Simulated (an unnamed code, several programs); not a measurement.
WO3 (Pm-3m) from a database structure, relaxed with PBE in the unnamed code (plane waves, PAW): the symmetry is Pm-3m (No. 221, cubic); conventional cell a = 3.826 Å, 14.00 Å³ an atom. W has 6 O at 1.91 Å; O has 2 W at 1.91 Å. The cell was then scaled with its shape and fractional coordinates held. Spin-unpolarised throughout; all numbers are computed.

```
V (Å³/atom)  E (meV/atom)
     13.163         41.11
     13.583          9.82
     14.003          0.00
     14.843         32.88
```

**Question.** Pass a cubic E = c₀ + c₁u + c₂u² + c₃u³, with u = V − 13.898 Å³, through these points.

**Answer.** c₀ = 0.60, c₁ = -11.412, c₂ = 54.537, c₃ = -6.6869 (meV and Å³).

**Question.** Where is the minimum, and what bulk modulus follows?

**Answer.** dE/du = 0 at u = +0.107, so V₀ = 14.00 Å³. B = V₀ d²E/dV² = 14.00 × (2c₂ + 6c₃u) = 14.00 × 104.792 = 1468 meV/Å³, and 1 meV/Å³ is 0.16022 GPa: 235 GPa. A third-order Birch-Murnaghan fit to all five points gives 14.00 Å³ and 233 GPa.

**Question.** Predict the energy and the pressure at the withheld volume, 14.423 Å³.

**Answer.** With u = +0.525: E ≈ 8.67 meV and P = −dE/dV ≈ -6.46 GPa. The run gives 8.71 meV and, from its stress, -6.43 GPa.

Time and hardware: 5 of the runs behind this (PBE single point; inputs of 4 atoms) needed 0.83 to 0.91 s of wall time each (median 0.84 s), on 2 threads of Arm Neoverse V1. Launch command: `dft run input.yaml --threads 2 --pin off --max-ram 2764MiB --backend cpu --events-out ev --progress --plain --runs-dir out`. The hosts were shared with other jobs. The unnamed code was a development build.
